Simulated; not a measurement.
**Property card for TaSb2**

Level of theory: DFT PBEsol, scalar-relativistic, plane waves, PAW.

Plane waves to 420 eV, a k mesh through Γ of 10×10×6 on the computed 6-atom cell and Gaussian smearing (0.10 eV); no spin polarisation.

The structure is relaxed at this level of theory with its symmetry kept. Whether it is the stable form of this composition wasn't checked.

```cif
data_structure
_symmetry_space_group_name_H-M 'C2/m'
_symmetry_Int_Tables_number 12
_cell_length_a 10.2267
_cell_length_b 3.6331
_cell_length_c 8.2821
_cell_angle_alpha 90.000
_cell_angle_beta 120.422
_cell_angle_gamma 90.000
_cell_volume 265.35
loop_
_atom_site_label
_atom_site_type_symbol
_atom_site_symmetry_multiplicity
_atom_site_Wyckoff_symbol
_atom_site_fract_x
_atom_site_fract_y
_atom_site_fract_z
_atom_site_occupancy
Ta1 Ta 4 i 0.34938 0.50000 0.81174 1
Sb1 Sb 4 i 0.14796 0.00000 0.53449 1
Sb2 Sb 4 i 0.90515 0.50000 0.11364 1
```

```json
{
 "Space group": "C2/m (No. 12)",
 "Volume per atom": "149.2 bohr³",
 "Formation energy from the elements' standard states (uncorrected)": "-0.203 eV/atom",
 "Kohn–Sham band gap": "none (metal)",
 "Density of states at the Fermi level": "0.68 states/eV per cell",
 "Löwdin character within 0.5 eV of the Fermi level": "Ta 5d 64 %, Sb 5p 28 %",
 "Bulk modulus": "111 GPa",
 "Its pressure derivative": "4.5",
 "Bader charges (e)": "Ta (2 in the cell) 0.82, Sb (2 in the cell) -0.30, Sb (2 in the cell) -0.53"
}
```

Spin-orbit coupling is left out, which matters for the bands of heavy elements.

Cost: 9 runs of about 12 core-minutes in all, on AMD EPYC 9R45 (Zen 5) (shared hosts).